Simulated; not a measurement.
Runs of the program on WO3. It takes space group P4/nmm (No. 129, tetragonal). Conventional cell: a = 5.303 Å, b = 5.303 Å, c = 3.935 Å, α = 90.00°, β = 90.00°, γ = 90.00°. Around W (site symmetry 4mm) lie 5 O at 1.73 to 1.89 Å. Around O (site symmetry 4mm) lie 1 W at 1.73 Å. Around O (site symmetry 2/m) lie 2 W at 1.89 Å.

```tsv
level	cutoff (eV)	gap on the mesh (eV)	pressure (GPa)	largest force (eV/Å)
PBEsol	420	(b)	2.5	0.88
RPBE	420	0.68	11.1	1.06
BLYP	420	0.68	12.4	(a)
r2SCAN	500	0.94	2.0	0.52
revPBE	420	0.67	10.2	1.05
```

Alike in all rows: task band structure; potentials or basis built-in PAW; no spin polarisation; cell as given; k mesh 4 × 4 × 5; smearing fermi-dirac 0.05 eV.

Problem. Fill in the values left out.

Solution. (a) 1.37; (b) 0.57.

Caveats: spin-orbit coupling is left out, which moves the levels of the heavy elements; the cell was measured hot, at 1200 K; the PAW data sets come from PBE, with cores solved anew for the run's functional, which leaves a small shift of forces and pressure; forces of over 1 eV/Å show positions far from the minimum, so gaps and moduli don't describe the material at rest (some runs).

A k mesh can miss the band edges, and the runs leave out spin-orbit coupling on W.

Wall time of the runs with 8 atoms in the input: revPBE band structure, 4.4 s; BLYP band structure, 4.4 s; RPBE band structure, 4.5 s; PBEsol band structure, 6.4 s; r2SCAN band structure, 12 s. They ran on 4 threads of Arm Neoverse V2. The times give a sense of scale, and aren't a controlled comparison. The hosts were shared, so the times are rough. The program was a development build.
